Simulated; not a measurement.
**RbHSeO4: do the settings matter for the field gradients?**

Cell: a computed structure from the Materials Project (it need not be an observed phase).

```
Rb H Se O
1.0
     4.59291    0.00000    0.00000
     0.07113    7.49954    0.00000
     2.17893    3.72281    9.59714
Rb H Se O
3 3 3 12
Direct
  0.00207 0.50883 0.00045
  0.57434 0.08064 0.66997
  0.42557 0.74912 0.32951
  0.54398 0.12595 0.00761
  0.14204 0.44749 0.68520
  0.85764 0.13130 0.31598
  0.01040 0.99952 0.99709
  0.69922 0.59211 0.66483
  0.29836 0.25628 0.33503
  0.29347 0.16380 0.93677
  0.71210 0.10950 0.06235
  0.93487 0.94048 0.87186
  0.05286 0.81463 0.13064
  0.46713 0.48423 0.60945
  0.53271 0.09215 0.39079
  0.90627 0.76420 0.53582
  0.08983 0.30185 0.46377
  0.92434 0.41411 0.73958
  0.07547 0.15260 0.26117
  0.52990 0.65522 0.79297
  0.46534 0.44557 0.20635
```

Sites (sets of like atoms) are named by element and the number of their first atom in this list.

Reference run. The numbers come from a DFT calculation (PBE, plane waves and PAW, scalar-relativistic, 420 eV cutoff, Γ-centred 5×3×2 k-points, Fermi–Dirac smearing 0.02 eV).

(1) The input is changed as follows: `hamiltonian.xc`: pbe → lda. What happens to V_zz (10²¹ V/m²) and η?

Answers

(1) 

```json
{"site": "Rb1", "atom": "1", "V_zz reference": "3.01", "η reference": "0.85", "V_zz changed": "2.87", "η changed": "0.92"}
{"site": "Rb2", "atom": "2", "V_zz reference": "2.48", "η reference": "0.85", "V_zz changed": "2.26", "η changed": "0.88"}
{"site": "Rb3", "atom": "3", "V_zz reference": "-2.25", "η reference": "0.72", "V_zz changed": "-2.11", "η changed": "0.66"}
{"site": "H4", "atom": "4", "V_zz reference": "1.98", "η reference": "0.14", "V_zz changed": "2.07", "η changed": "0.13"}
{"site": "H5", "atom": "5", "V_zz reference": "2.18", "η reference": "0.15", "V_zz changed": "2.27", "η changed": "0.15"}
{"site": "Se8", "atom": "8", "V_zz reference": "8.42", "η reference": "0.47", "V_zz changed": "8.16", "η changed": "0.49"}
{"site": "Se9", "atom": "9", "V_zz reference": "8.50", "η reference": "0.47", "V_zz changed": "8.23", "η changed": "0.48"}
{"site": "O10", "atom": "10", "V_zz reference": "17.01", "η reference": "0.12", "V_zz changed": "16.64", "η changed": "0.12"}
{"site": "O11", "atom": "11", "V_zz reference": "14.76", "η reference": "0.77", "V_zz changed": "14.53", "η changed": "0.73"}
{"site": "O12", "atom": "12", "V_zz reference": "17.46", "η reference": "0.11", "V_zz changed": "17.10", "η changed": "0.11"}
{"site": "O18", "atom": "18", "V_zz reference": "14.52", "η reference": "0.85", "V_zz changed": "14.31", "η changed": "0.80"}
{"site": "O19", "atom": "19", "V_zz reference": "14.56", "η reference": "0.84", "V_zz changed": "14.34", "η changed": "0.79"}
```

The largest change of V_zz is on O10, from 17.01 to 16.64. In per cent, |V_zz| changes by -9 to -5 on Rb, +4 to +5 on H, -3 on Se, -2 to -1 on O (all sites that start above 0.5). The table leaves out 9 of the 21 sites, with |V_zz| up to 17.60; their tensors move by 0.36 at most along any direction. The statements above cover all sites. SCF iterations: 9 and 9.

On the reference run: The largest force is 0.4 eV/Å, so the atoms aren't at the calculated equilibrium and relaxing them would move these values. Without spin–orbit coupling (the program notes it for Rb) the gradients can shift by some per cent, and by up to a factor of two, as the program warns.

Timing: of two timed runs behind this (inputs of 21 atoms), the shorter took 71 s of wall time and the longer 76 s, on one thread of Arm Neoverse V2. Launch command: `dft run input.yaml --threads 1 --pin off --max-ram 2560MiB --backend cpu --events-out ev --progress --plain --runs-dir out`. The hosts were shared with other jobs. The program was a development build.
